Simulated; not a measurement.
The system is Mg3Sb2.

```
Sb Mg
1.0
     4.58200    0.00000    0.00000
    -2.29100    3.96813    0.00000
     0.00000    0.00000    7.24400
Sb Mg
2 3
Direct
  0.66667 0.33333 0.76500
  0.33333 0.66667 0.23500
  0.00000 0.00000 0.00000
  0.66667 0.33333 0.37000
  0.33333 0.66667 0.63000
```

| Quantity | Value |
| --- | --- |
| Program | unnamed code |
| Task | relaxation of cell and atoms |
| Functional | PBE |
| Potentials or basis | JTH PAW |
| Cutoff | 1950 eV (not typed: the program's choice for these potentials) |
| k mesh | 7 × 7 × 4 |
| Occupations | fermi-dirac, width 0.05 eV |
| Spin | no spin polarisation |

At the start: volume 26.34 Å³/atom.

Task: Where does the relaxation end?

Result: It ends after 5 steps and the volume is 26.61 Å³/atom (+1.0 %); space group P-3m1 (No. 164, to 0.05 Å).

The path:
```tsv
step	energy change (eV)	largest force (eV/Å)	volume (Å³)
1	0.0000	0.4786	131.71
2	-0.0117	0.3646	133.65
3	-0.0373	0.0292	133.19
4	-0.0375	0.0028	133.04
5	-0.0376	0.0028	133.04
```

Final structure:
```yaml
crystal:
  lattice:
    - [4.59741, 0.00000, 0.00000]
    - [-2.29871, 3.98147, 0.00000]
    - [0.00000, 0.00000, 7.26831]
  atoms:
    - { symbol: Sb, position: [0.66667, 0.33333, 0.77438] }
    - { symbol: Sb, position: [0.33333, 0.66667, 0.22562] }
    - { symbol: Mg, position: [0.00000, 0.00000, 0.00000] }
    - { symbol: Mg, position: [0.66667, 0.33333, 0.36761] }
    - { symbol: Mg, position: [0.33333, 0.66667, 0.63239] }
```

Caveat: the plane-wave basis is chosen anew once the cell has moved, so the energies of steps on either side of that aren't comparable.

The PBE cell relaxation behind this (5 atoms in its input) took 2.6 min on 2 threads of Arm Neoverse V1, with a peak memory of 1.7 GiB. Command: `dft run input.yaml --threads 2 --pin off --max-ram 5632MiB --backend cpu --events-out ev --progress --plain --runs-dir out`. The host was shared, so the time is rough. The program was a development build.
